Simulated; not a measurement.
Epitaxial strain in Co: moduli and critical thickness

The calculation used DFT PBE, scalar-relativistic, plane waves, PAW. Settings: 420 eV cutoff, 24×24×8 k-mesh, Gaussian smearing of 0.10 eV, collinear spin.

Starting point, cell and atoms relaxed:

```xyz
4
Lattice="2.4916 0.0000 0.0000 -1.2458 2.1578 0.0000 0.0000 0.0000 8.0933" Properties=species:S:1:pos:R:3 pbc="T T T"
Co    0.0000    0.0000    0.0000
Co    0.0000    1.4385    2.0233
Co    0.0000    0.0000    4.0467
Co    1.2458    0.7193    6.0700
```

The a-b plane is strained alike in both directions, as on a substrate, while c and the atoms relax within the symmetry that the strain leaves. Stress is positive in compression; energies are free energies at the smearing used, per atom. In a metal the modulus and the response of c depend on the k mesh and the smearing, and in simple metals such as Al they can be off by tens of per cent.

| strain (%) | c (Å) | σ in plane (GPa) | ΔE (meV/atom) |
| --- | --- | --- | --- |
| -6.0 | 8.3849 | 40.27 | 146.09 |
| -4.0 | 8.2764 | 24.16 | 61.27 |
| -2.0 | 8.1845 | 11.02 | 14.84 |
| +0.0 | 8.0933 | 0.35 | 0.00 |
| +2.0 | 8.0055 | -8.21 | 11.24 |
| +4.0 | 7.9137 | -14.37 | 42.90 |
| +6.0 | 7.8173 | -18.79 | 89.11 |

Get the biaxial modulus twice, from the stresses and from the energies of the innermost pair.

From stress: M = −Δσ/Δε = (11.02 − (-8.21)) / 0.040 = 481 GPa. Two in-plane directions each store σε/2, so the energy density is Mε²: M = (mean ΔE)/(V ε²) = 13.04 meV / (10.878 Å³ × 0.020²) × 0.16022 GPa Å³/meV = 480 GPa. The two agree.

How well does Mε², with M from the stresses, predict the outermost points?

117.5 meV predicted against 146.1 computed at -6.0 %; 117.5 meV predicted against 89.1 computed at +6.0 %. Compression costs more than stretching, the usual sign of bonds that stiffen as they shorten.

How does c respond, and up to what thickness can a film with 1 % or 2 % misfit stay coherent on a thick substrate?

c answers with ε_c = −0.55 ε. In an isotropic solid that ratio is 2ν/(1 − ν), so ν = r/(2 + r) = 0.22. A film of thickness h stores Mε²h per area, 48.1 mJ/m² per nm at 1 %. The Matthews–Blakeslee balance for pure edge misfit dislocations, h = b/(8πf(1 + ν)) × (ln(h/b) + 1), with b taken as the in-plane vector a = 2.49 Å, solved by iteration, gives 2.8 nm at f = 1 % and 1.0 nm at 2 %. This is an isotropic estimate in which the moduli cancel; the real Burgers vector, glide system, anisotropy and slow kinetics can shift it by a factor of a few, mostly upward.

Cost: 7 runs of about 18 core-minutes in all, on Intel Xeon 6975P-C (Granite Rapids) (shared hosts).